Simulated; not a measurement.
ScGa3:

```
Ga Sc
1.0
     4.09500    0.00000    0.00000
     0.00000    4.09500    0.00000
     0.00000    0.00000    4.09500
Ga Sc
3 1
Cartesian
  2.0475 2.0475 0.0000
  2.0475 0.0000 2.0475
  0.0000 2.0475 2.0475
  0.0000 0.0000 0.0000
```

| Property | Result |
| --- | --- |
| Program | unnamed code |
| Task | relaxation of cell and atoms |
| Functional | PBE |
| Dispersion | D3(BJ) |
| Potentials or basis | built-in PAW |
| Cutoff | 420 eV (not typed: the program's choice for these potentials) |
| k mesh | 7 × 7 × 7 |
| Occupations | fermi-dirac, width 0.05 eV |
| Spin | no spin polarisation |

At the start: volume 17.17 Å³/atom.

Task: Where does the relaxation end?

Result: It ends after 5 steps and the volume is 16.60 Å³/atom (-3.3 %); space group Pm-3m (No. 221, to 0.05 Å).

The path:
```
step  energy change (eV)  largest force (eV/Å)  volume (Å³)
   1              0.0000                0.0000        68.67
   2             -0.0156                0.0000        65.58
   3             -0.0179                0.0000        66.49
   4             -0.0179                0.0000        66.41
   5             -0.0171                0.0000        66.41
```

Final structure:
```
CELL_PARAMETERS angstrom
4.04968 0.00000 0.00000
0.00000 4.04968 0.00000
0.00000 0.00000 4.04968
ATOMIC_POSITIONS crystal
Ga 0.50000 0.50000 0.00000
Ga 0.50000 0.00000 0.50000
Ga 0.00000 0.50000 0.50000
Sc 0.00000 0.00000 0.00000
```

Caveat: the plane-wave basis is chosen anew once the cell has moved, so the energies of steps on either side of that aren't comparable.

Cost: the PBE+D3(BJ) cell relaxation behind this (4 atoms in its input) took 4.6 s on 2 threads of Intel Xeon Platinum 8488C (Sapphire Rapids), with a peak memory of 0.45 GiB. The command was `dft run input.yaml --threads 2 --pin off --max-ram 5632MiB --backend cpu --events-out ev --progress --plain --runs-dir out`. The host was shared, and the program was a development build.
